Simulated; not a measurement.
# NiSe (Sederholmite) (P6_3/mmc): equation of state

Aim: energy against volume of NiSe (Sederholmite) in PBE, for its equilibrium volume and stiffness.

Everything below comes from runs of the program. Logs are shortened: lines on timing, memory, paths and dates and some standing lists are left out, and cuts for length are marked.

## 1. Starting point

The structure is hexagonal, space group P6_3/mmc (No. 194). Conventional cell: a = 3.661 Å, b = 3.661 Å, c = 5.356 Å, α = 90.00°, β = 90.00°, γ = 120.00°. Se (site symmetry -6m2) is surrounded by 6 Ni at 2.50 Å. Around Ni (site symmetry -3m) lie 6 Se at 2.50 Å and 2 Ni at 2.68 Å.

## 2. Single point, PBE, collinear spin, ferromagnetic start, 14.61 Å³/atom (volume scaled by 0.94)

Contents of input.yaml:

```yaml
crystal:
  lattice:
    - [3.5865586198, 0.0, 0.0]
    - [-1.7932793099, 3.106050877, 0.0]
    - [0.0, 0.0, 5.2468591155]
  atoms:
    - { symbol: Se, position: [0.6666666667, 0.3333333333, 0.75] }
    - { symbol: Se, position: [0.3333333333, 0.6666666667, 0.25] }
    - { symbol: Ni, position: [0.0, 0.0, 0.5], spin: 1.0 }
    - { symbol: Ni, position: [0.0, 0.0, 0.0], spin: 1.0 }
hamiltonian:
  xc: pbe
  pseudopotentials: { kind: paw }
magnetization:
  spin_polarized: true
kpoints:
  mp_grid: { grid: [8, 8, 5] }
scf:
  occupations: { method: fermi_dirac, width: 0.05 }
output:
  forces: true
  stress: true
  eigenvalues: true
```

Potentials or basis: built-in PAW.

Launch:

```
$ dft run input.yaml --threads 2 --pin off --max-ram 5120MiB --backend cpu --events-out ev --progress --plain --runs-dir out
```

What it wrote:

```text
Warning: RAYON_NUM_THREADS=2 ignored (pool sized by the plan → 2); use --threads N
Engine: dft, x86_64-unknown-linux-gnu
Pseudopotentials: kind: paw
Pseudopotential: Se, paw, valence charge 16, recommended cutoff 420 eV (normal), Se.paw
Pseudopotential: Ni, paw, valence charge 18, recommended cutoff 420 eV (normal), Ni.paw
Functional definition: PBE
  parameter kappa = 0.804
  parameter beta = 0.06672455060314922
  exchange = pbe_x(kappa = kappa, mu = beta*pi^2/3)
  correlation = pbe_c(beta = beta)
Crystal: 4 atoms, lattice volume = 58.450 Å³
Basis set: ecut = 420 eV, 1139 PW (Γ), exchange–correlation on 48×48×72 points (8 copies of the dense FFT grid, shifted against one another)
Bands: 42, of which v1, the nominal top of the filled ones, is band 34 counted from 1 (33 counted from 0)
Symmetry: 24 space group operations
Space group: P63/mmc (ITA 194), of the structure as read, at distance tolerance 3.9e-5 Å
Magnetic group: BNS 194.263 (UNI 1493), of the structure as read, at distance tolerance 3.9e-5 Å
k-points: 30 of 320
Non-local potential: Se, projectors of the file, l = 0: 2, l = 1: 2, l = 2: 3, l = 3: 1
Non-local potential: Ni, projectors of the file, l = 0: 3, l = 1: 2, l = 2: 3, l = 3: 1
PAW form: soft (Blöchl's): semilocal exchange-correlation on the pseudo side does not see the compensation charge
PAW one-centre angular grid: Se, 590 points (default); XC on 64 Gauss nodes
PAW one-centre angular grid: Ni, 590 points (default); XC on 64 Gauss nodes
Initial density: superposition of atomic densities (chi_scale 0.1, normalization cell)
Starting moments: Σ|m| = 2 μB on 2 of 4 sites
Initial wavefunctions: pseudopotential atomic-orbital guess
Functional: x = pbe(κ = 0.804, μ = 0.2195149727645171), c = pbe(β = 0.06672455060314922)
iter 1 solved again at ethr=1.39e-3 eV; its pass at ethr=3.10e-3 eV (dr2=9.47e-1 eV) is discarded
SCF iter   1: F=—  HF=-22614.325863 eV  |F-HF|=—  |Δ(HF+E_count)|=         —  Δρ=8.80e-2 (↑5.49e-2 ↓8.80e-2)  dr2=9.48e-1  dr2_m=2.55e0  M=0.351 μB ∫|m|=0.393 μB  β_m=0.30  ethr=1.39e-3  ⟨swp⟩=1.1  Hψ=11561  notcnv=0
Mixer restart at iter 1: flushing history
preconditioner: auto → Kerker (q_TF=auto, 2.798 Å⁻¹)  [metal: Δε(μ)=0.014 eV  Ē_g=9.325 eV  σ=0.050 eV  W_gap=0.07  n_scr=22 (ndim 8)  ℏωp=27.5 eV  f_vac=0.000  D(μ)=3.19/eV (n_scr^D=34)]
spin=Collinear: Kerker preconditioning applied to the charge; magnetization (m = ρ↑ − ρ↓) channel mixes plain (no charge-response kernel on spin).
SCF iter   2: F=—  HF=-22616.020235 eV  |F-HF|=—  |Δ(HF+E_count)|=    1.69e0  Δρ=7.18e-2 (↑4.08e-2 ↓7.18e-2)  dr2=9.27e-1  dr2_m=1.59e0  M=0.232 μB ∫|m|=0.270 μB  β_m=0.57  ethr=1.39e-3  ⟨swp⟩=2.1  Hψ=3219  notcnv=0
SCF iter   3: F=—  HF=-22618.503741 eV  |F-HF|=—  |Δ(HF+E_count)|=    2.48e0  Δρ=8.43e-3 (↑8.43e-3 ↓7.73e-3)  dr2=1.38e-1  dr2_m=4.36e-4  M=0.011 μB ∫|m|=0.020 μB  β_m=0.69  ethr=1.36e-3  ⟨swp⟩=3.0  Hψ=5026  notcnv=0  defer=85
SCF iter   4: F=—  HF=-22618.471211 eV  |F-HF|=—  |Δ(HF+E_count)|=   3.25e-2  Δρ=1.08e-2 (↑5.85e-3 ↓1.08e-2)  dr2=1.81e-1  dr2_m=3.78e-3  M=0.014 μB ∫|m|=0.019 μB  β_m=0.60  ethr=2.03e-4  ⟨swp⟩=2.9  Hψ=5469  notcnv=0  defer=96
SCF iter   5: F=—  HF=-22618.438845 eV  |F-HF|=—  |Δ(HF+E_count)|=   3.24e-2  Δρ=7.01e-3 (↑7.01e-3 ↓3.73e-3)  dr2=3.22e-2  dr2_m=2.14e-3  M=0.009 μB ∫|m|=0.012 μB  β_m=0.80  ethr=2.03e-4  ⟨swp⟩=2.9  Hψ=3667  notcnv=0  defer=96
SCF iter   6: F=—  HF=-22618.440857 eV  |F-HF|=—  |Δ(HF+E_count)|=   2.01e-3  Δρ=6.17e-3 (↑3.94e-3 ↓6.17e-3)  dr2=3.84e-2  dr2_m=7.65e-4  M=-0.009 μB ∫|m|=0.010 μB  β_m=0.90  ethr=4.74e-5  ⟨swp⟩=2.0  Hψ=3357  notcnv=0  defer=96
SCF iter   7: F=—  HF=-22618.440124 eV  |F-HF|=—  |Δ(HF+E_count)|=   7.33e-4  Δρ=6.98e-4 (↑6.98e-4 ↓5.48e-4)  dr2=5.46e-4  dr2_m=1.28e-4  M=-0.003 μB ∫|m|=0.003 μB  β_m=0.82  ethr=4.74e-5  ⟨swp⟩=2.4  Hψ=4015  notcnv=0  defer=96
SCF iter   8: F=—  HF=-22618.440008 eV  |F-HF|=—  |Δ(HF+E_count)|=   1.15e-4  Δρ=9.80e-4 (↑9.80e-4 ↓7.52e-4)  dr2=1.35e-3  dr2_m=8.15e-6  M=-0.001 μB ∫|m|=0.001 μB  β_m=0.82  ethr=8.02e-7  ⟨swp⟩=2.0  Hψ=4384  notcnv=0  defer=96
SCF iter   9: F=—  HF=-22618.440059 eV  |F-HF|=—  |Δ(HF+E_count)|=   5.09e-5  Δρ=7.64e-5 (↑7.54e-5 ↓7.64e-5)  dr2=1.58e-5  dr2_m=7.14e-8  M=-0.000 μB ∫|m|=0.000 μB  β_m=0.91  ethr=8.02e-7  ⟨swp⟩=2.0  Hψ=3364  notcnv=0  defer=96
SCF iter  10: F=—  HF=-22618.440070 eV  |F-HF|=—  |Δ(HF+E_count)|=   1.07e-5  Δρ=5.20e-5 (↑5.10e-5 ↓5.20e-5)  dr2=5.63e-6  dr2_m=1.33e-9  M=-0.000 μB ∫|m|=0.000 μB  β_m=0.96  ethr=2.32e-8  ⟨swp⟩=2.0  Hψ=3438  notcnv=0  defer=96
SCF iter  11: F=—  HF=-22618.440070 eV  |F-HF|=—  |Δ(HF+E_count)|=   4.44e-7  Δρ=8.19e-6 (↑5.50e-6 ↓8.19e-6)  dr2=9.86e-8  dr2_m=1.31e-9  M=0.000 μB ∫|m|=0.000 μB  β_m=0.98  ethr=8.28e-9  ⟨swp⟩=2.0  Hψ=3471  notcnv=0  defer=96
SCF iter  12: F=—  HF=-22618.440070 eV  |F-HF|=—  |Δ(HF+E_count)|=   1.19e-8  Δρ=1.85e-6 (↑1.85e-6 ↓1.67e-6)  dr2=5.70e-9  dr2_m=7.12e-12  M=-0.000 μB ∫|m|=0.000 μB  β_m=0.99  ethr=1.45e-10  ⟨swp⟩=2.0  Hψ=4148  notcnv=0  defer=96
SCF iter  13: F=-22618.440070 eV  HF=-22618.440070 eV  |F-HF|=1.31e-10  |Δ(HF+E_count)|=  2.84e-10  Δρ=3.34e-7 (↑2.79e-7 ↓3.34e-7)  dr2=2.65e-10  dr2_m=8.71e-13  M=-0.000 μB ∫|m|=0.000 μB  ethr=8.39e-12  ⟨swp⟩=7.0  Hψ=9623  notcnv=0
SCF 1 converged in 13 iterations: F = -22618.440070 eV  dr2 = 2.65e-10
WARN: the starting moments were not kept: the SCF closed with an absolute magnetisation of 9.5e-7 μB, where they sum to 2 μB in size (2 sites). That is at most 0.1 of that sum. Measured as dr2_m measures the in/out step, that magnetisation stands 1.1e-12 eV from none, at or under the dr2_threshold of 1.0e-7 eV: it is no larger than a step whose dr2_m would equal this threshold. The system may hold no moment; this SCF shows only that its start led to no more than that. To try another start: raise the starting moments (crystal.atoms[].spin, magnetization.per_species, magnetization.initial_magnetization, or on a non-collinear deck that types none of these the spinor_matrix: blocks that start its atoms; where the total moment is fixed, keep their sum and leave initial_magnetization as it is; typed ones take the place of any that the run laid by itself, positive ones on a crystal's lanthanoids without a Hubbard term where scf.initial_density.shell_occupations: [] is typed) or, if the notice of its spin-set hold's release reads "site moments contracting" or "site moments show no strong build", lengthen the hold (scf.mixing.spin_hold: { on: { confirm: 4 } }). Each may lead to a state that holds a moment. A second SCF, from the converged charge density, with the starting moments and any scf.initial_density.shell_occupations laid on it anew, would have followed, and was not run: the deck does not ask for one (magnetization.retry_lost_moments is false, the default). To let it run, set magnetization.retry_lost_moments: true and run the deck again, where that key's refused combinations let it; where memory then withholds it, that run's warning says so.
SCF converged after 13 iterations
Magnetization: -0.0000 μB (34.0000 up, 34.0000 down)
Absolute magnetization: 0.0000 μB (∫|ρ↑−ρ↓|, with the PAW one-centre terms)
Spin contamination: 0.0000 ħ² per cell (⟨S²⟩ above its minimum at these occupations)
Per-site moments (μB) at R_I (Å): [(-3.808802131430693e-9, 1.0111212732708628), (-3.8088018046057e-9, 1.0111212732708628), (-4.165678670610544e-7, 1.0111212732708628), (-4.1656786701023896e-7, 1.0111212732708628)]
Free energy (F): -22618.440070 eV
Harris-Foulkes:  -22618.440070 eV  (|F-HF|=1.31e-10)
Internal energy: -22618.420075 eV  (E = F + TS)
E sigma→0 (E₀):  -22618.430073 eV
Entropy (-TS):   -0.019995 eV (-4.999 meV/atom)
Fermi energy:    15.366958 eV
--- Per-component energies (eV) ---
  E_band       = -1250.821905
  E_kinetic    = 808.765004
  E_local      = -11824.479741  (includes V_loc(G=0)·N_el)
  E_nonlocal   = 96.685199
  E_hartree    = 5360.935423
  E_xc         = -379.013971
  E_vxc        = -416.661743  (∫ρ·V_xc dr)
  E_paw        = -7095.537960  (= ΣΔE_a)
  E_vpaw       = -637.002698  (= ΣTr[D̂ρ^β])
  E_aug_tail   = -0.000080  (compensation charges beyond the density's cutoff)
  E_ewald      = -9585.773948
  E_smearing   = -0.019995  (= −TS)
  E_closure    = 0.000000  (closes the sum)
  Σ components = -22618.440070   (vs F -22618.440070, Δ=0.00e0)
--- Forces (eV/Å), atoms counted from 1 ---
  atom   1  Se     0.00000000    -0.00000000     0.00000000
  atom   2  Se    -0.00000000     0.00000000     0.00000000
  atom   3  Ni     0.00000000     0.00000000     0.00000000
  atom   4  Ni    -0.00000000    -0.00000000     0.00000000
  max |Σ_I F_I| component: 2.31e-18 eV/Å
--- Stress (GPa, compression-positive) ---
        9.356358       0.000000       0.000000
        0.000000       9.356358       0.000000
        0.000000       0.000000       5.864449
  P = ⅓ Tr σ = 8.1924 GPa (81.924 kbar)
--- Band table (eV; the first three rows and the last of 60) ---
  k-point 0 ↑: bands = ["-87.9565", "-87.9508", "-48.4052", "-48.3884", "-48.3884", "-48.3821", "-48.3821", "-48.3375", "-33.3597", "-33.3597", "-33.3593", "-33.3593", "-33.3588", "-33.3588", "-33.3553", "-33.3553", "-33.3533", "-33.3530", "-0.7967", "1.7448", "7.6091", "10.5341", "10.5341", "12.1416", "12.8079", "12.8079", "13.0804", "13.0804", "13.9143", "13.9143", "13.9960", "13.9960", "15.0524", "15.3639", "16.9967", "16.9967", "18.3167", "19.2022", "21.7555", "21.7555", "25.3247", "25.3247"]
  k-point 1 ↑: bands = ["-87.9559", "-87.9514", "-48.3987", "-48.3878", "-48.3878", "-48.3827", "-48.3827", "-48.3439", "-33.3597", "-33.3597", "-33.3595", "-33.3595", "-33.3583", "-33.3583", "-33.3556", "-33.3556", "-33.3533", "-33.3530", "-0.6293", "1.3616", "8.2578", "10.6710", "10.6710", "12.1578", "12.5035", "12.5035", "12.8873", "12.8873", "13.6508", "13.6508", "14.4590", "14.7235", "14.7926", "14.7926", "16.8683", "16.8683", "18.7412", "19.9457", "21.7543", "21.7543", "23.9071", "23.9071"]
  k-point 2 ↑: bands = ["-87.9545", "-87.9528", "-48.3862", "-48.3862", "-48.3843", "-48.3843", "-48.3818", "-48.3609", "-33.3597", "-33.3597", "-33.3596", "-33.3596", "-33.3573", "-33.3573", "-33.3563", "-33.3563", "-33.3532", "-33.3531", "-0.1458", "0.5823", "9.7862", "11.0721", "11.0721", "11.4839", "11.7070", "11.7070", "13.1031", "13.1031", "13.3893", "13.3893", "13.6550", "14.0714", "15.7254", "15.7254", "16.4522", "16.4522", "19.7062", "20.4851", "21.9523", "21.9523", "22.6378", "22.6378"]
  k-point 29 ↓: bands = ["-87.9544", "-87.9527", "-48.3879", "-48.3874", "-48.3859", "-48.3854", "-48.3816", "-48.3607", "-33.3590", "-33.3588", "-33.3586", "-33.3585", "-33.3580", "-33.3576", "-33.3575", "-33.3566", "-33.3520", "-33.3520", "1.4606", "1.5387", "8.2671", "8.6196", "9.2724", "9.8757", "11.3872", "11.4153", "13.1582", "13.3601", "13.4151", "13.5959", "13.7580", "13.8519", "14.0564", "14.2873", "16.4954", "16.9124", "20.3234", "21.3049", "21.5604", "22.4666", "23.7057", "24.5358"]
```

Run time: 4.9 s. Hardware: 2 threads of AMD EPYC 7B13 (Zen 3), shared host; peak memory 0.49 GiB.

What came out:

- Free energy: -22618.4401 eV
- Pressure: 8.2 GPa
- Band gap on the k mesh: none (metal or under the smearing width)
- Net moment: 0.00 μB per cell
- Absolute moment: 0.00 μB per cell

Caveat: the starting moments weren't kept.

## 3. Single point, PBE, collinear spin, ferromagnetic start, 14.92 Å³/atom (volume scaled by 0.96)

input.yaml, as its differences from that of step 2:

```diff
@@ -2,5 +2,5 @@
   lattice:
-    - [3.5865586198, 0.0, 0.0]
-    - [-1.7932793099, 3.106050877, 0.0]
-    - [0.0, 0.0, 5.2468591155]
+    - [3.6118169071, 0.0, 0.0]
+    - [-1.8059084535, 3.1279251954, 0.0]
+    - [0.0, 0.0, 5.283810045]
   atoms:
```

Potentials or basis: built-in PAW.

Launch:

```
$ dft run input.yaml --threads 2 --pin off --max-ram 5120MiB --backend cpu --events-out ev --progress --plain --runs-dir out
```

Wall time 5.2 s (2 threads of AMD EPYC 7B13 (Zen 3), shared host); peak memory 0.51 GiB.

Results (log left out):

| Item | Value |
| --- | --- |
| Free energy | -22618.4914 eV |
| Pressure | 5.1 GPa |
| Band gap on the k mesh | none (metal or under the smearing width) |
| Net moment | 0.00 μB per cell |
| Absolute moment | 0.00 μB per cell |

Caveat: the starting moments weren't kept.

## 4. Single point, PBE, collinear spin, ferromagnetic start, 15.23 Å³/atom (volume scaled by 0.98)

input.yaml, as its differences from that of step 3:

```diff
@@ -2,5 +2,5 @@
   lattice:
-    - [3.6118169071, 0.0, 0.0]
-    - [-1.8059084535, 3.1279251954, 0.0]
-    - [0.0, 0.0, 5.283810045]
+    - [3.6367267764, 0.0, 0.0]
+    - [-1.8183633882, 3.149497775, 0.0]
+    - [0.0, 0.0, 5.3202512658]
   atoms:
@@ -23 +23,5 @@
   eigenvalues: true
+  write_density: true
+  write_potential: true
+  elf: true
+  volumetric_format: npy
```

Launch:

```
$ dft run input.yaml --threads 2 --pin off --max-ram 5120MiB --backend cpu --events-out ev --progress --plain --runs-dir out
```

Run time: 5.9 s. Hardware: 2 threads of AMD EPYC 7B13 (Zen 3), shared host; peak memory 0.48 GiB.

The run converged. Its results:

```
Free energy            : -22618.5198 eV
Pressure               : 2.3 GPa
Band gap on the k mesh : none (metal or under the smearing width)
Net moment             : 0.00 μB per cell
Absolute moment        : 0.00 μB per cell
```

Caveat: the starting moments weren't kept.

## 5. Single point, PBE, collinear spin, ferromagnetic start, 15.55 Å³/atom

input.yaml, as its differences from that of step 4:

```diff
@@ -2,5 +2,5 @@
   lattice:
-    - [3.6367267764, 0.0, 0.0]
-    - [-1.8183633882, 3.149497775, 0.0]
-    - [0.0, 0.0, 5.3202512658]
+    - [3.6613, 0.0, 0.0]
+    - [-1.83065, 3.1707788109, 0.0]
+    - [0.0, 0.0, 5.3562]
   atoms:
```

Launch:

```
$ dft run input.yaml --threads 2 --pin off --max-ram 5120MiB --backend cpu --events-out ev --progress --plain --runs-dir out
```

It took 6.2 s on 2 threads of AMD EPYC 7B13 (Zen 3), shared host; peak memory 0.52 GiB.

Results (log left out):

```yaml
Free_energy: -22618.5280 eV
Pressure: -0.2 GPa
Band_gap_on_the_k_mesh: none (metal or under the smearing width)
Net_moment: 0.00 μB per cell
Absolute_moment: 0.00 μB per cell
```

Caveat: the starting moments weren't kept.

## 6. Single point, PBE, collinear spin, ferromagnetic start, 15.86 Å³/atom (volume scaled by 1.02)

input.yaml, as its differences from that of step 5:

```diff
@@ -2,5 +2,5 @@
   lattice:
-    - [3.6613, 0.0, 0.0]
-    - [-1.83065, 3.1707788109, 0.0]
-    - [0.0, 0.0, 5.3562]
+    - [3.6855477265, 0.0, 0.0]
+    - [-1.8427738633, 3.191777958, 0.0]
+    - [0.0, 0.0, 5.3916725569]
   atoms:
@@ -23,5 +23 @@
   eigenvalues: true
-  write_density: true
-  write_potential: true
-  elf: true
-  volumetric_format: npy
```

Potentials or basis: built-in PAW.

Launch:

```
$ dft run input.yaml --threads 2 --pin off --max-ram 5120MiB --backend cpu --events-out ev --progress --plain --runs-dir out
```

Wall time 5.4 s (2 threads of AMD EPYC 7B13 (Zen 3), shared host); peak memory 0.51 GiB.

The run converged. Its results:

| Quantity | Value |
| --- | --- |
| Free energy | -22618.5180 eV |
| Pressure | -2.4 GPa |
| Band gap on the k mesh | none (metal or under the smearing width) |
| Net moment | 0.00 μB per cell |
| Absolute moment | 0.00 μB per cell |

Caveat: the starting moments weren't kept.

## 7. Single point, PBE, collinear spin, ferromagnetic start, 16.17 Å³/atom (volume scaled by 1.04)

input.yaml, as its differences from that of step 6:

```diff
@@ -2,5 +2,5 @@
   lattice:
-    - [3.6855477265, 0.0, 0.0]
-    - [-1.8427738633, 3.191777958, 0.0]
-    - [0.0, 0.0, 5.3916725569]
+    - [3.7094805252, 0.0, 0.0]
+    - [-1.8547402626, 3.2125043697, 0.0]
+    - [0.0, 0.0, 5.4266843987]
   atoms:
```

Launch:

```
$ dft run input.yaml --threads 2 --pin off --max-ram 5120MiB --backend cpu --events-out ev --progress --plain --runs-dir out
```

Wall time 5.5 s (2 threads of AMD EPYC 7B13 (Zen 3), shared host); peak memory 0.52 GiB.

The run converged. Its results:

| Quantity | Value |
| --- | --- |
| Free energy | -22618.4920 eV |
| Pressure | -4.3 GPa |
| Band gap on the k mesh | none (metal or under the smearing width) |
| Net moment | 0.00 μB per cell |
| Absolute moment | 0.00 μB per cell |

Caveat: the starting moments weren't kept.

## 8. Single point, PBE, collinear spin, ferromagnetic start, 16.48 Å³/atom (volume scaled by 1.06)

input.yaml, as its differences from that of step 7:

```diff
@@ -2,5 +2,5 @@
   lattice:
-    - [3.7094805252, 0.0, 0.0]
-    - [-1.8547402626, 3.2125043697, 0.0]
-    - [0.0, 0.0, 5.4266843987]
+    - [3.7331084267, 0.0, 0.0]
+    - [-1.8665542134, 3.2329667327, 0.0]
+    - [0.0, 0.0, 5.4612501995]
   atoms:
@@ -23 +23,5 @@
   eigenvalues: true
+  write_density: true
+  write_potential: true
+  elf: true
+  volumetric_format: npy
```

Launch:

```
$ dft run input.yaml --threads 2 --pin off --max-ram 5120MiB --backend cpu --events-out ev --progress --plain --runs-dir out
```

Wall time 6.4 s (2 threads of AMD EPYC 7B13 (Zen 3), shared host); peak memory 0.52 GiB.

It converged, with:

* Free energy: -22618.4517 eV
* Pressure: -6.0 GPa
* Band gap on the k mesh: none (metal or under the smearing width)
* Net moment: 0.00 μB per cell
* Absolute moment: 0.00 μB per cell

Caveat: the starting moments weren't kept.

## 9. Equation of state, PBE, collinear spin, ferromagnetic start

Potentials or basis: built-in PAW.

This step only gathers the single runs of the series.

What came out:

```yaml
Equilibrium_volume: 15.52 Å³/atom
Bulk_modulus_at_fixed_shape_and_positions: 117 GPa
Pressure_derivative_of_the_bulk_modulus: 4.8
```

Energy against volume, from the lowest point:
| volume (Å³/atom) | energy (meV/atom) |
| --- | --- |
| 14.613 | 21.97 |
| 14.923 | 9.15 |
| 15.234 | 2.04 |
| 15.545 | 0.00 |
| 15.856 | 2.48 |
| 16.167 | 8.98 |
| 16.478 | 19.06 |

Caveat: the cell was scaled at fixed shape and fractional positions, which overstates the stiffness of a crystal with free parameters, most of all of layers and chains.
